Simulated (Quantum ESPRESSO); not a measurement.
# Sn2Ir (Fm-3m) in Quantum ESPRESSO: notebook, part 2 of 2

Quantum ESPRESSO 7.5. Earlier steps stand in the parts before.

## Step 3: Single point, LDA, 19.94 Å³/atom

File pw.in:

```
&CONTROL
  calculation = 'scf'
  prefix = 'pwscf'
  outdir = './tmp'
  pseudo_dir = './pseudo'
  tstress = .true.
  disk_io = 'nowf'
/
&SYSTEM
  ibrav = 0
  nat = 3
  ntyp = 2
  ecutwfc = 68
  ecutrho = 544
  nbnd = 30
  occupations = 'smearing'
  smearing = 'fd'
  degauss = 0.00367493
/
&ELECTRONS
  conv_thr = 6d-10
  electron_maxstep = 120
  mixing_beta = 0.5
/
ATOMIC_SPECIES
Ir   192.2170 ir_lda_v1.2.uspp.F.UPF
Sn   118.7100 sn_lda_v1.4.uspp.F.UPF
CELL_PARAMETERS angstrom
   0.0000000000    3.1043083785    3.1043083785
   3.1043083785    0.0000000000    3.1043083785
   3.1043083785    3.1043083785    0.0000000000
ATOMIC_POSITIONS crystal
Ir     0.0000000000    0.0000000000    0.0000000000
Sn     0.7500000000    0.7500000000    0.7500000000
Sn     0.2500000000    0.2500000000    0.2500000000
K_POINTS automatic
7 7 7 0 0 0
```

Potentials or basis: GBRV 1.5 LDA.

Launch:

```
$ OMP_NUM_THREADS=1 mpirun -n 2 pw.x -nk 2 -in pw.in > pw.out
```

pw.out:

```text
This program is part of the open-source Quantum ESPRESSO suite
     for quantum simulation of materials; please cite
[... 13 lines left out ...]
     --------------------
     sticks:   dense  smooth     PW     G-vecs:    dense   smooth      PW
     Sum        2587    1285    379                86547    30731    4909

     Using Slab Decomposition

     bravais-lattice index     =            0
     lattice parameter (alat)  =       8.2962  a.u.
     unit-cell volume          =     403.7580 (a.u.)^3
     number of atoms/cell      =            3
     number of atomic types    =            2
     number of electrons       =        43.00
     number of Kohn-Sham states=           30
     kinetic-energy cutoff     =      68.0000  Ry
     charge density cutoff     =     544.0000  Ry
     scf convergence threshold =      6.0E-10
     mixing beta               =       0.5000
     number of iterations used =            8  plain     mixing
     Exchange-correlation=  SLA  PZ   NOGX NOGC
                           (   1   1   0   0   0   0   0)

     celldm(1)=   8.296191  celldm(2)=   0.000000  celldm(3)=   0.000000
     celldm(4)=   0.000000  celldm(5)=   0.000000  celldm(6)=   0.000000

     crystal axes: (cart. coord. in units of alat)
               a(1) = (   0.000000   0.707107   0.707107 )
               a(2) = (   0.707107   0.000000   0.707107 )
               a(3) = (   0.707107   0.707107   0.000000 )

     reciprocal axes: (cart. coord. in units 2 pi/alat)
               b(1) = ( -0.707107  0.707107  0.707107 )
               b(2) = (  0.707107 -0.707107  0.707107 )
               b(3) = (  0.707107  0.707107 -0.707107 )

[... 177 lines left out ...]
     iteration # 12     ecut=    68.00 Ry     beta= 0.50
     Davidson diagonalization with overlap
     ethr =  1.46E-12,  avg # of iterations =  4.2

     negative rho (up, down):  3.111E-01 0.000E+00

     End of self-consistent calculation

          k = 0.0000 0.0000 0.0000 (  3839 PWs)   bands (ev):

   -33.0527 -33.0527 -33.0527  -6.0373  -6.0373  -5.8901  -5.8901  -5.8901
    -5.6950  -5.6950  -5.6950  -5.5313  -5.5313   3.3981  10.7578  10.7578
    10.7578  13.1903  13.1903  13.4444  19.3402  19.3402  19.3402  19.6980
    19.6980  19.6980  20.1604  20.1604  20.1604  21.5787
[... 101 lines left out ...]
   -33.0547 -33.0533 -33.0530  -5.9873  -5.9294  -5.8810  -5.7903  -5.7895
    -5.7873  -5.7846  -5.7213  -5.6888  -5.5642   7.0691   8.0028   8.9100
    11.6971  12.2673  12.7366  12.9202  13.6786  13.7176  17.2976  19.3964
    22.7893  22.8512  24.6394  25.0307  26.7315  26.9018

          k = 0.4041 0.2020 0.0000 (  3813 PWs)   bands (ev):

   -33.0540 -33.0531 -33.0529  -5.9820  -5.9004  -5.8331  -5.8266  -5.8122
    -5.7717  -5.7626  -5.7452  -5.7027  -5.5816   5.1277   8.4153  10.8925
    11.6209  11.8651  13.1770  13.3652  14.5251  15.7733  17.2816  19.1970
    20.4594  20.8532  22.2850  23.8649  25.4868  26.3483
[... 17 lines left out ...]
   -33.0541 -33.0538 -33.0530  -5.9233  -5.9106  -5.8796  -5.8397  -5.7906
    -5.7833  -5.7543  -5.7236  -5.6745  -5.6472   7.2814   7.3980   9.6455
    10.5986  12.5669  12.5834  13.1415  13.5315  14.6331  18.3640  19.7978
    21.0986  22.2319  22.5306  24.9077  26.7184  27.0743

     the Fermi energy is    15.5268 ev

!    total energy              =    -499.75799606 Ry
     estimated scf accuracy    <          4.5E-11 Ry
     smearing contrib. (-TS)   =      -0.00039962 Ry
     internal energy E=F+TS    =    -499.75759645 Ry

     The total energy is F=E-TS. E is the sum of the following terms:
     one-electron contribution =    -128.72619118 Ry
     hartree contribution      =      99.43121269 Ry
     xc contribution           =    -135.52694006 Ry
     ewald contribution        =    -334.93567790 Ry

     convergence has been achieved in  12 iterations

     Computing stress (Cartesian axis) and pressure

     negative rho (up, down):  3.111E-01 0.000E+00
          total   stress  (Ry/bohr**3)                   (kbar)     P=       63.89
   0.00043433  -0.00000000  -0.00000000           63.89       -0.00       -0.00
  -0.00000000   0.00043433  -0.00000000           -0.00       63.89       -0.00
  -0.00000000  -0.00000000   0.00043433           -0.00       -0.00       63.89

=------------------------------------------------------------------------------=
   JOB DONE.
=------------------------------------------------------------------------------=
```

What came out:

| Property | Result |
| --- | --- |
| Free energy | -6799.5539 eV |
| Pressure | 6.4 GPa |
| Band gap on the k mesh | none (metal or under the smearing width) |

## Step 4: Single point, LDA, 20.37 Å³/atom

Edit pw.in of step 3 so:

```diff
@@ -28,5 +28,5 @@
 CELL_PARAMETERS angstrom
-   0.0000000000    3.1043083785    3.1043083785
-   3.1043083785    0.0000000000    3.1043083785
-   3.1043083785    3.1043083785    0.0000000000
+   0.0000000000    3.1261704254    3.1261704254
+   3.1261704254    0.0000000000    3.1261704254
+   3.1261704254    3.1261704254    0.0000000000
 ATOMIC_POSITIONS crystal
```

Launch:

```
$ OMP_NUM_THREADS=1 mpirun -n 2 pw.x -nk 2 -in pw.in > pw.out
```

The run converged. Its results:

| Item | Value |
| --- | --- |
| Free energy | -6799.5928 eV |
| Pressure | 2.9 GPa |
| Band gap on the k mesh | none (metal or under the smearing width) |

## Step 5: Single point, LDA, 20.79 Å³/atom

Edit pw.in of step 4 so:

```diff
@@ -28,5 +28,5 @@
 CELL_PARAMETERS angstrom
-   0.0000000000    3.1261704254    3.1261704254
-   3.1261704254    0.0000000000    3.1261704254
-   3.1261704254    3.1261704254    0.0000000000
+   0.0000000000    3.1477309028    3.1477309028
+   3.1477309028    0.0000000000    3.1477309028
+   3.1477309028    3.1477309028    0.0000000000
 ATOMIC_POSITIONS crystal
```

Launch:

```
$ OMP_NUM_THREADS=1 mpirun -n 2 pw.x -nk 2 -in pw.in > pw.out
```

Results (log left out):

| Property | Result |
| --- | --- |
| Free energy | -6799.6060 eV |
| Pressure | -0.1 GPa |
| Band gap on the k mesh | none (metal or under the smearing width) |

## Step 6: Single point, LDA, 21.22 Å³/atom

Edit pw.in of step 5 so:

```diff
@@ -28,5 +28,5 @@
 CELL_PARAMETERS angstrom
-   0.0000000000    3.1477309028    3.1477309028
-   3.1477309028    0.0000000000    3.1477309028
-   3.1477309028    3.1477309028    0.0000000000
+   0.0000000000    3.1690000000    3.1690000000
+   3.1690000000    0.0000000000    3.1690000000
+   3.1690000000    3.1690000000    0.0000000000
 ATOMIC_POSITIONS crystal
```

Potentials or basis: GBRV 1.5 LDA.

Launch:

```
$ OMP_NUM_THREADS=1 mpirun -n 2 pw.x -nk 2 -in pw.in > pw.out
```

It converged, with:

```yaml
Free_energy: -6799.5973 eV
Pressure: -2.6 GPa
Band_gap_on_the_k_mesh: none (metal or under the smearing width)
```

## Step 7: Single point, LDA, 21.64 Å³/atom

Edit pw.in of step 6 so:

```diff
@@ -28,5 +28,5 @@
 CELL_PARAMETERS angstrom
-   0.0000000000    3.1690000000    3.1690000000
-   3.1690000000    0.0000000000    3.1690000000
-   3.1690000000    3.1690000000    0.0000000000
+   0.0000000000    3.1899873666    3.1899873666
+   3.1899873666    0.0000000000    3.1899873666
+   3.1899873666    3.1899873666    0.0000000000
 ATOMIC_POSITIONS crystal
```

Launch:

```
$ OMP_NUM_THREADS=1 mpirun -n 2 pw.x -nk 2 -in pw.in > pw.out
```

The run converged. Its results:

```
Free energy            : -6799.5697 eV
Pressure               : -4.8 GPa
Band gap on the k mesh : none (metal or under the smearing width)
```

## Step 8: Single point, LDA, 22.07 Å³/atom

Edit pw.in of step 7 so:

```diff
@@ -28,5 +28,5 @@
 CELL_PARAMETERS angstrom
-   0.0000000000    3.1899873666    3.1899873666
-   3.1899873666    0.0000000000    3.1899873666
-   3.1899873666    3.1899873666    0.0000000000
+   0.0000000000    3.2107021507    3.2107021507
+   3.2107021507    0.0000000000    3.2107021507
+   3.2107021507    3.2107021507    0.0000000000
 ATOMIC_POSITIONS crystal
```

Launch:

```
$ OMP_NUM_THREADS=1 mpirun -n 2 pw.x -nk 2 -in pw.in > pw.out
```

It converged, with:

```
Free energy            : -6799.5257 eV
Pressure               : -6.7 GPa
Band gap on the k mesh : none (metal or under the smearing width)
```

## Step 9: Single point, LDA, 22.49 Å³/atom

Edit pw.in of step 8 so:

```diff
@@ -28,5 +28,5 @@
 CELL_PARAMETERS angstrom
-   0.0000000000    3.2107021507    3.2107021507
-   3.2107021507    0.0000000000    3.2107021507
-   3.2107021507    3.2107021507    0.0000000000
+   0.0000000000    3.2311530343    3.2311530343
+   3.2311530343    0.0000000000    3.2311530343
+   3.2311530343    3.2311530343    0.0000000000
 ATOMIC_POSITIONS crystal
```

Potentials or basis: GBRV 1.5 LDA.

Launch:

```
$ OMP_NUM_THREADS=1 mpirun -n 2 pw.x -nk 2 -in pw.in > pw.out
```

Results (log left out):

| Quantity | Value |
| --- | --- |
| Free energy | -6799.4672 eV |
| Pressure | -8.4 GPa |
| Band gap on the k mesh | none (metal or under the smearing width) |

## Step 10: Equation of state, LDA

No new run: the results of the series are fitted here.

Results:

```
Equilibrium volume                      : 20.83 Å³/atom
Bulk modulus                            : 134 GPa
Pressure derivative of the bulk modulus : 6.0 (rough: it moves with the points fitted)
```

Energy against volume, from the lowest point:
```tsv
volume (Å³/atom)	energy (meV/atom)
19.944	17.35
20.368	4.40
20.792	0.00
21.217	2.89
21.641	12.08
22.065	26.75
22.490	46.24
```
